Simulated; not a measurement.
# CsBr (Pm-3m): reference runs

Reference runs on CsBr: the cell as given and a disturbed copy.

Program: an electronic-structure code. These are calculated values, not measurements. Logs are shortened: lines on timing, memory, paths and dates and some standing lists are left out, and cuts for length are marked.

### 1 The crystal as given

It takes space group Pm-3m (No. 221, cubic). Conventional cell: a = 4.326 Å, b = 4.326 Å, c = 4.326 Å, α = 90.00°, β = 90.00°, γ = 90.00°. Cs (site symmetry m-3m) has 8 Br at 3.75 Å as nearest neighbours. Around Br (site symmetry m-3m) lie 8 Cs at 3.75 Å.

The cell comes from a database or a generator and needn't be the stable form of this composition.

### 2 Single point, PBEsol

The input, input.yaml:

```yaml
crystal:
  lattice:
    - [4.32562222, 0.0, 0.0]
    - [0.0, 4.32562222, 0.0]
    - [0.0, 0.0, 4.32562222]
  atoms:
    - { symbol: Cs, position: [0.0, 0.0, 0.0] }
    - { symbol: Br, position: [0.5, 0.5, 0.5] }
kpoints:
  mp_grid: { grid: [6, 6, 6] }
scf:
  occupations: { method: fermi_dirac, width: 0.05 }
hamiltonian:
  xc: pbesol
  pseudopotentials: { kind: all_electron, lapw: { basis_error: 0.001 } }
output:
  forces: true
  stress: true
  eigenvalues: true
  populations: true
```

Potentials or basis: all-electron LAPW, scalar-relativistic.

The run is started by

```
dft run input.yaml --threads 1 --pin off --max-ram 3072MiB --backend cpu --events-out ev --progress --plain --runs-dir out
```

Standard output:

```text
Warning: RAYON_NUM_THREADS=1 ignored (pool sized by the plan → 1); use --threads N
Cs: projections on atomic orbitals take those of the free atom 1s2 2s2 2p6 3s2 3p6 3d10 4s2 4p6 4d10 5s2 5p6 6s1, of charge +0.00 (hamiltonian.pseudopotentials.projection_atoms)
Br: projections on atomic orbitals take those of the free atom 1s2 2s2 2p6 3s2 3p6 3d10 4s2 4p5, of charge +0.00 (hamiltonian.pseudopotentials.projection_atoms)
LAPW: plane waves up to 5.119 Å⁻¹, error target 1.0e-3 eV per atom; small_component_spin mean_spin; Br in spheres of 1.840 Å, 23 of its electrons in bands, Dirac shells []; Cs in spheres of 1.906 Å, 25 of its electrons in bands, Dirac shells [] (how accurate: hamiltonian.pseudopotentials.lapw.basis_error, Limitations)
Engine: dft, aarch64-unknown-linux-gnu
Pseudopotentials: kind: all_electron
Pseudopotential: Cs, LAPW, valence charge 25, lapw/all_electron/scalar/gaussian/Cs, Koelling and Harmon's equation, gaussian nucleus
Pseudopotential: Br, LAPW, valence charge 23, lapw/all_electron/scalar/gaussian/Br, Koelling and Harmon's equation, gaussian nucleus
Functional definition: PBEsol
  exchange = pbesol_x
  correlation = pbesol_c
Crystal: 2 atoms, lattice volume = 80.937 Å³
Basis set: ecut = 99.84457344109033 eV, 179 PW (Γ), exchange–correlation at level 2
Bands: 29, of which v1, the nominal top of the filled ones, is band 24 counted from 1 (23 counted from 0)
Symmetry: 48 space group operations
Space group: Pm-3m (ITA 221), of the structure as read, at distance tolerance 4.3e-5 Å
k-points: 20 of 216
Non-local potential: Cs, projectors of the file, none
Non-local potential: Br, projectors of the file, none
Initial density: superposition of atomic densities (chi_scale 0.1, normalization cell, long waves kept (reshape's long-wave potential 0.00 eV rms))
Initial wavefunctions: plane waves of lowest kinetic energy (no species holds an atomic orbital)
Functional: x = pbesol(κ = 0.804, μ = 0.12345679012345678), c = pbesol(β = 0.046)
iter 1 solved again at ethr=6.59e-4 eV; its pass at ethr=1.00e-1 eV (dr2=3.16e-1 eV) is discarded
SCF iter   1: F=—  HF=-282682.864601 eV  |F-HF|=—  |Δ(HF+E_count)|=         —  Δρ=1.11e-2  dr2=3.16e-1  ethr=6.59e-4  ⟨swp⟩=2.9  Hψ=3447  notcnv=0
preconditioner: auto → Resta (q_TF=auto, 2.501 Å⁻¹)  ε∞=2.6  [insulator: Δε(μ)=4.923 eV  Ē_g=12.165 eV  σ=0.050 eV  W_gap=1.00  n_scr=18 (ndim 8)  ℏωp=15.4 eV  f_vac=0.127  D(μ)=0.00/eV (n_scr^D=0)  ε∞_Penn≈2.6]
SCF iter   2: F=—  HF=-282682.630724 eV  |F-HF|=—  |Δ(HF+E_count)|=   2.34e-1  Δρ=5.35e-3  dr2=8.12e-2  ethr=6.58e-4  ⟨swp⟩=2.5  Hψ=1988  notcnv=0
SCF iter   3: F=—  HF=-282682.621970 eV  |F-HF|=—  |Δ(HF+E_count)|=   8.75e-3  Δρ=3.29e-3  dr2=3.19e-2  ethr=1.69e-4  ⟨swp⟩=2.0  Hψ=1900  notcnv=0
iter 4 solved again at ethr=4.02e-6 eV; its pass at ethr=6.64e-5 eV (dr2=1.93e-3 eV) is discarded
SCF iter   4: F=—  HF=-282682.623336 eV  |F-HF|=—  |Δ(HF+E_count)|=   1.37e-3  Δρ=8.02e-4  dr2=1.93e-3  ethr=4.02e-6  ⟨swp⟩=2.0  Hψ=3105  notcnv=0
SCF iter   5: F=—  HF=-282682.623534 eV  |F-HF|=—  |Δ(HF+E_count)|=   1.99e-4  Δρ=1.97e-4  dr2=5.35e-5  ethr=4.02e-6  ⟨swp⟩=2.0  Hψ=1880  notcnv=0
SCF iter   6: F=—  HF=-282682.623625 eV  |F-HF|=—  |Δ(HF+E_count)|=   9.04e-5  Δρ=4.89e-5  dr2=2.36e-6  ethr=1.11e-7  ⟨swp⟩=3.0  Hψ=1963  notcnv=0
SCF iter   7: F=—  HF=-282682.623627 eV  |F-HF|=—  |Δ(HF+E_count)|=   2.79e-6  Δρ=2.70e-5  dr2=7.21e-7  ethr=4.93e-9  ⟨swp⟩=3.0  Hψ=1929  notcnv=0
SCF iter   8: F=-282682.623629 eV  HF=-282682.623629 eV  |F-HF|=6.70e-8  |Δ(HF+E_count)|=   1.56e-6  Δρ=6.08e-6  dr2=4.63e-8  ethr=1.50e-9  ⟨swp⟩=3.0  Hψ=1982  notcnv=0
SCF 1 converged in 8 iterations: F = -282682.623629 eV  dr2 = 4.63e-8
the search or the solves at the SCF's close seem to have found levels that the self-consistency loop had missed (the run counts 1). By its estimate they hold under 1e-12 electrons; where the run keeps them, the occupations were computed again with them
SCF converged after 8 iterations
Free energy (F): -282682.623629 eV
Harris-Foulkes:  -282682.623629 eV  (|F-HF|=6.70e-8)
Internal energy: -282682.623629 eV  (E = F + TS)
E sigma→0 (E₀):  -282682.623629 eV
Fermi energy:    7.282461 eV
--- Per-component energies (eV) ---
  E_band       = -3025.030737
  E_kinetic    = 297797.791618
  E_xc         = -7619.972213
  E_electrostatic = -572860.443035  (all electrons and nuclei)
  E_smearing   = -0.000000  (= −TS)
  E_closure    = 0.000000  (closes the sum)
  E_atoms      = -282676.312760  (free atoms, spherical and without spin; not in F)
  Σ components = -282682.623629   (vs F -282682.623629, Δ=0.00e0)
  Basis errors (estimates in eV, not in F): energy 3.8e-4 per atom: plane waves 3.5e-4 (2.5e-4 summed), levels above the bands 1.4e-52, relativity 9.1e-9, radial functions 2.7e-5, core shells 5.5e-7; eigenvalues (radial functions only) 2.4e-5; not estimated: angular momenta, meshes, grids; target (lapw.basis_error) 1.0e-3; muffin-tin radii Br 1.840 Å, Cs 1.906 Å
--- Forces (eV/Å), atoms counted from 1 ---
  atom   1  Cs     0.00000000    -0.00000000     0.00000000
  atom   2  Br     0.00000000     0.00000000     0.00000000
  max |Σ_I F_I| component: 1.19e-31 eV/Å
--- Stress (GPa, compression-positive) ---
       -0.789910       0.000000       0.000000
        0.000000      -0.789910       0.000000
        0.000000       0.000000      -0.789910
  P = ⅓ Tr σ = -0.7899 GPa (-7.899 kbar)
--- Band table (eV; the first three rows and the last of 20) ---
  k-point 0: bands = ["-159.6742", "-159.6742", "-159.6742", "-148.3273", "-148.3273", "-148.3273", "-61.9913", "-61.9913", "-61.9891", "-61.9891", "-61.9891", "-53.2000", "-53.2000", "-53.2000", "-53.1994", "-53.1994", "-14.6932", "-7.2677", "-1.2776", "-1.2776", "-1.2776", "5.0791", "5.0791", "5.0791", "9.3202", "9.9325", "9.9325", "14.1184", "14.1184"]
  k-point 1: bands = ["-159.6742", "-159.6742", "-159.6742", "-148.3273", "-148.3273", "-148.3273", "-61.9913", "-61.9913", "-61.9891", "-61.9891", "-61.9891", "-53.2000", "-53.2000", "-53.2000", "-53.1994", "-53.1994", "-14.6812", "-7.2698", "-1.3803", "-1.2533", "-1.2533", "4.6738", "5.0331", "5.0331", "9.9670", "10.1058", "10.5156", "13.9422", "13.9422"]
  k-point 2: bands = ["-159.6742", "-159.6742", "-159.6742", "-148.3273", "-148.3273", "-148.3273", "-61.9913", "-61.9913", "-61.9891", "-61.9891", "-61.9891", "-53.2000", "-53.2000", "-53.2000", "-53.1994", "-53.1994", "-14.6569", "-7.2755", "-1.5673", "-1.2037", "-1.2037", "4.0441", "4.9378", "4.9378", "10.5685", "11.3008", "11.8238", "13.8012", "13.8012"]
  k-point 19: bands = ["-159.6742", "-159.6742", "-159.6742", "-148.3273", "-148.3273", "-148.3273", "-61.9912", "-61.9912", "-61.9891", "-61.9891", "-61.9891", "-53.2000", "-53.2000", "-53.2000", "-53.1993", "-53.1993", "-14.5634", "-7.0979", "-1.6641", "-1.6641", "-1.6641", "3.9463", "3.9463", "3.9463", "13.2292", "13.2292", "13.2292", "13.9729", "13.9729"]
--- Löwdin populations: 2 sites ---
  site symbol       q [e]
     0     Cs     54.2197
     1     Br     35.6989
  spilling = 0.000904 (of n_electrons = 90.000000)
```

Wall time 7.9 s (1 thread of Arm Neoverse N1, shared host); peak memory 0.24 GiB.

What came out:

- Free energy: -282682.6236 eV
- Pressure: -0.8 GPa
- Band gap on the k mesh: 4.23 eV, indirect (least direct gap 4.24 eV)
- Loewdin charges: Cs +0.78; Br -0.70 e

Caveat: spin-orbit coupling is left out, which moves the levels of the heavy elements. Expect the measured gap to be larger: semilocal functionals such as PBEsol lack the derivative discontinuity.

### 3 Single point, PBEsol (atoms moved at random, drawn with an rms of 0.05 Å)

input.yaml, as its differences from that of step 2:

```diff
@@ -6,4 +6,4 @@
   atoms:
-    - { symbol: Cs, position: [0.0, 0.0, 0.0] }
-    - { symbol: Br, position: [0.5, 0.5, 0.5] }
+    - { symbol: Cs, position: [0.013541, -0.002752, 0.001184] }
+    - { symbol: Br, position: [0.507335, 0.499789, 0.497194] }
 kpoints:
```

Potentials or basis: all-electron LAPW, scalar-relativistic.

The run is started by

```
dft run input.yaml --threads 1 --pin off --max-ram 3072MiB --backend cpu --events-out ev --progress --plain --runs-dir out
```

Standard output:

```text
Warning: RAYON_NUM_THREADS=1 ignored (pool sized by the plan → 1); use --threads N
Cs: projections on atomic orbitals take those of the free atom 1s2 2s2 2p6 3s2 3p6 3d10 4s2 4p6 4d10 5s2 5p6 6s1, of charge +0.00 (hamiltonian.pseudopotentials.projection_atoms)
Br: projections on atomic orbitals take those of the free atom 1s2 2s2 2p6 3s2 3p6 3d10 4s2 4p5, of charge +0.00 (hamiltonian.pseudopotentials.projection_atoms)
LAPW: plane waves up to 5.157 Å⁻¹, error target 1.0e-3 eV per atom; small_component_spin mean_spin; Br in spheres of 1.821 Å, 23 of its electrons in bands, Dirac shells []; Cs in spheres of 1.893 Å, 25 of its electrons in bands, Dirac shells [] (how accurate: hamiltonian.pseudopotentials.lapw.basis_error, Limitations)
Engine: dft, aarch64-unknown-linux-gnu
Pseudopotentials: kind: all_electron
Pseudopotential: Cs, LAPW, valence charge 25, lapw/all_electron/scalar/gaussian/Cs, Koelling and Harmon's equation, gaussian nucleus
Pseudopotential: Br, LAPW, valence charge 23, lapw/all_electron/scalar/gaussian/Br, Koelling and Harmon's equation, gaussian nucleus
Functional definition: PBEsol
  exchange = pbesol_x
  correlation = pbesol_c
Crystal: 2 atoms, lattice volume = 80.937 Å³
Basis set: ecut = 101.32830893427584 eV, 179 PW (Γ), exchange–correlation at level 2
Bands: 29, of which v1, the nominal top of the filled ones, is band 24 counted from 1 (23 counted from 0)
Symmetry: 1 space group operations
Space group: P1 (ITA 1), of the structure as read, at distance tolerance 4.3e-5 Å
k-points: 112 of 216 (time reversal used)
Non-local potential: Cs, projectors of the file, none
Non-local potential: Br, projectors of the file, none
Initial density: superposition of atomic densities (chi_scale 0.1, normalization cell, long waves kept (reshape's long-wave potential 0.00 eV rms))
Initial wavefunctions: plane waves of lowest kinetic energy (no species holds an atomic orbital)
Functional: x = pbesol(κ = 0.804, μ = 0.12345679012345678), c = pbesol(β = 0.046)
iter 1 solved again at ethr=6.81e-4 eV; its pass at ethr=1.00e-1 eV (dr2=3.27e-1 eV) is discarded
SCF iter   1: F=—  HF=-282682.864222 eV  |F-HF|=—  |Δ(HF+E_count)|=         —  Δρ=1.12e-2  dr2=3.26e-1  ethr=6.81e-4  ⟨swp⟩=2.8  Hψ=19339  notcnv=0
preconditioner: auto → Resta (q_TF=auto, 2.501 Å⁻¹)  ε∞=2.6  [insulator: Δε(μ)=4.923 eV  Ē_g=12.165 eV  σ=0.050 eV  W_gap=1.00  n_scr=18 (ndim 8)  ℏωp=15.4 eV  f_vac=0.108  D(μ)=0.00/eV (n_scr^D=0)  ε∞_Penn≈2.6]
SCF iter   2: F=—  HF=-282682.630730 eV  |F-HF|=—  |Δ(HF+E_count)|=   2.33e-1  Δρ=5.43e-3  dr2=8.36e-2  ethr=6.80e-4  ⟨swp⟩=2.5  Hψ=11154  notcnv=0
SCF iter   3: F=—  HF=-282682.621669 eV  |F-HF|=—  |Δ(HF+E_count)|=   9.06e-3  Δρ=3.31e-3  dr2=3.23e-2  ethr=1.74e-4  ⟨swp⟩=2.0  Hψ=10718  notcnv=0  defer=2
iter 4 solved again at ethr=3.79e-6 eV; its pass at ethr=6.73e-5 eV (dr2=1.82e-3 eV) is discarded
SCF iter   4: F=—  HF=-282682.623066 eV  |F-HF|=—  |Δ(HF+E_count)|=   1.40e-3  Δρ=7.84e-4  dr2=1.82e-3  ethr=3.79e-6  ⟨swp⟩=2.0  Hψ=17363  notcnv=0
SCF iter   5: F=—  HF=-282682.623164 eV  |F-HF|=—  |Δ(HF+E_count)|=   9.76e-5  Δρ=1.94e-4  dr2=4.73e-5  ethr=3.78e-6  ⟨swp⟩=2.1  Hψ=10546  notcnv=0  defer=1
SCF iter   6: F=—  HF=-282682.623248 eV  |F-HF|=—  |Δ(HF+E_count)|=   8.39e-5  Δρ=4.90e-5  dr2=2.36e-6  ethr=9.86e-8  ⟨swp⟩=3.0  Hψ=11051  notcnv=0
SCF iter   7: F=—  HF=-282682.623250 eV  |F-HF|=—  |Δ(HF+E_count)|=   2.33e-6  Δρ=2.70e-5  dr2=7.26e-7  ethr=4.91e-9  ⟨swp⟩=3.0  Hψ=10804  notcnv=0
SCF iter   8: F=-282682.623252 eV  HF=-282682.623252 eV  |F-HF|=6.37e-8  |Δ(HF+E_count)|=   1.60e-6  Δρ=5.97e-6  dr2=4.56e-8  ethr=1.51e-9  ⟨swp⟩=3.0  Hψ=11112  notcnv=0
SCF 1 converged in 8 iterations: F = -282682.623252 eV  dr2 = 4.56e-8
SCF converged after 8 iterations
Free energy (F): -282682.623252 eV
Harris-Foulkes:  -282682.623252 eV  (|F-HF|=6.37e-8)
Internal energy: -282682.623252 eV  (E = F + TS)
E sigma→0 (E₀):  -282682.623252 eV
Fermi energy:    7.282326 eV
--- Per-component energies (eV) ---
  E_band       = -3025.024594
  E_kinetic    = 297797.800300
  E_xc         = -7619.973875
  E_electrostatic = -572860.449677  (all electrons and nuclei)
  E_smearing   = -0.000000  (= −TS)
  E_closure    = 0.000000  (closes the sum)
  E_atoms      = -282676.312760  (free atoms, spherical and without spin; not in F)
  Σ components = -282682.623252   (vs F -282682.623252, Δ=0.00e0)
  Basis errors (estimates in eV, not in F): energy 4.1e-4 per atom: plane waves 3.9e-4 (2.0e-4 summed), levels above the bands 1.2e-52, relativity 4.6e-9, radial functions 2.5e-5, core shells 6.7e-7; eigenvalues (radial functions only) 2.1e-5; not estimated: angular momenta, meshes, grids; target (lapw.basis_error) 1.0e-3; muffin-tin radii Br 1.821 Å, Cs 1.893 Å
--- Forces (eV/Å), atoms counted from 1 ---
  atom   1  Cs    -0.01562783     0.00641114    -0.01006303
  atom   2  Br     0.01562674    -0.00641069     0.01006234
  max |Σ_I F_I| component: 1.08e-6 eV/Å
--- Stress (GPa, compression-positive) ---
       -0.785535      -0.002287       0.003595
       -0.002287      -0.784961      -0.001474
        0.003595      -0.001474      -0.785166
  P = ⅓ Tr σ = -0.7852 GPa (-7.852 kbar)
--- Band table (eV; the first three rows and the last of 112) ---
  k-point 0: bands = ["-159.6743", "-159.6743", "-159.6743", "-148.3269", "-148.3269", "-148.3269", "-61.9909", "-61.9909", "-61.9887", "-61.9887", "-61.9887", "-53.2000", "-53.2000", "-53.2000", "-53.1994", "-53.1994", "-14.6929", "-7.2679", "-1.2775", "-1.2774", "-1.2773", "5.0783", "5.0786", "5.0790", "9.3203", "9.9330", "9.9342", "14.1182", "14.1193"]
  k-point 1: bands = ["-159.6743", "-159.6743", "-159.6743", "-148.3269", "-148.3269", "-148.3269", "-61.9909", "-61.9908", "-61.9887", "-61.9887", "-61.9887", "-53.2000", "-53.2000", "-53.2000", "-53.1994", "-53.1994", "-14.6809", "-7.2701", "-1.3801", "-1.2531", "-1.2531", "4.6736", "5.0326", "5.0329", "9.9668", "10.1066", "10.5163", "13.9419", "13.9426"]
  k-point 2: bands = ["-159.6743", "-159.6743", "-159.6743", "-148.3269", "-148.3269", "-148.3269", "-61.9909", "-61.9908", "-61.9887", "-61.9887", "-61.9887", "-53.2000", "-53.2000", "-53.2000", "-53.1994", "-53.1994", "-14.6566", "-7.2758", "-1.5670", "-1.2035", "-1.2034", "4.0441", "4.9374", "4.9378", "10.5684", "11.3004", "11.8238", "13.7684", "13.8016"]
  k-point 111: bands = ["-159.6743", "-159.6743", "-159.6743", "-148.3269", "-148.3269", "-148.3269", "-61.9908", "-61.9908", "-61.9887", "-61.9887", "-61.9887", "-53.2000", "-53.2000", "-53.2000", "-53.1994", "-53.1994", "-14.5631", "-7.0982", "-1.6642", "-1.6640", "-1.6639", "3.9463", "3.9465", "3.9469", "13.2214", "13.2246", "13.2289", "13.9737", "13.9785"]
--- Löwdin populations: 2 sites ---
  site symbol       q [e]
     0     Cs     54.2197
     1     Br     35.6989
  spilling = 0.000905 (of n_electrons = 90.000000)
```

populations.tsv:

```text
# site	symbol	l	j	q
# orbitals = lowdin
# n_electrons = 90.000000
# spilling = 0.000905
# projection_atom_Cs: 1s2 2s2 2p6 3s2 3p6 3d10 4s2 4p6 4d10 5s2 5p6 6s1
# projection_atom_Br: 1s2 2s2 2p6 3s2 3p6 3d10 4s2 4p5
0	Cs	0_1S	-	2.000000
0	Cs	0_2S	-	1.999985
0	Cs	0_3S	-	1.999795
0	Cs	0_4S	-	1.997640
0	Cs	0_5S	-	1.958695
0	Cs	0_6S	-	0.291054
0	Cs	1_2P	-	6.000000
0	Cs	1_3P	-	5.999996
0	Cs	1_4P	-	5.999841
0	Cs	1_5P	-	5.972712
0	Cs	2_3D	-	9.999999
0	Cs	2_4D	-	9.999970
1	Br	0_1S	-	1.999997
1	Br	0_2S	-	1.999888
1	Br	0_3S	-	1.997792
1	Br	0_4S	-	1.929227
1	Br	1_2P	-	5.999999
1	Br	1_3P	-	5.999841
1	Br	1_4P	-	5.772193
1	Br	2_3D	-	9.999972
```

Wall time 58 s (1 thread of Arm Neoverse N1, shared host); peak memory 0.36 GiB.

What came out:

```yaml
Free_energy: -282682.6233 eV
Pressure: -0.8 GPa
Largest_force: 0.020 eV/Å
Band_gap_on_the_k_mesh: 4.24 eV, indirect (least direct gap 4.24 eV)
Loewdin_charges: Cs +0.78; Br -0.70 e
```

Forces on the atoms (eV/Å):
```
Cs  -0.016  0.006 -0.010
Br   0.016 -0.006  0.010
```

Levels at points of the mesh, in eV from the valence-band top:
| k point | band 22 | band 23 | band 24 | band 25 | band 26 | band 27 |
| --- | --- | --- | --- | --- | --- | --- |
| (0.00, 0.00, 0.00) | -0.01 | -0.01 | -0.01 | 4.24 | 4.85 | 4.85 |
| (0.00, 0.00, -0.50) | -1.30 | -0.20 | -0.20 | 5.85 | 7.08 | 7.46 |
| (0.00, -0.50, 0.00) | -1.30 | -0.20 | -0.20 | 5.85 | 7.08 | 7.46 |
| (0.00, -0.50, -0.50) | -0.58 | -0.58 | 0.00 | 5.14 | 5.37 | 7.15 |
| (-0.50, 0.00, 0.00) | -1.30 | -0.20 | -0.20 | 5.85 | 7.08 | 7.46 |
| (-0.50, 0.00, -0.50) | -0.58 | -0.58 | 0.00 | 5.14 | 5.37 | 7.15 |
| (-0.50, -0.50, 0.00) | -0.58 | -0.58 | 0.00 | 5.14 | 5.37 | 7.15 |
| (-0.50, -0.50, -0.50) | -1.14 | -1.14 | -1.14 | 8.14 | 8.14 | 8.14 |

Caveat: spin-orbit coupling is left out, which moves the levels of the heavy elements.
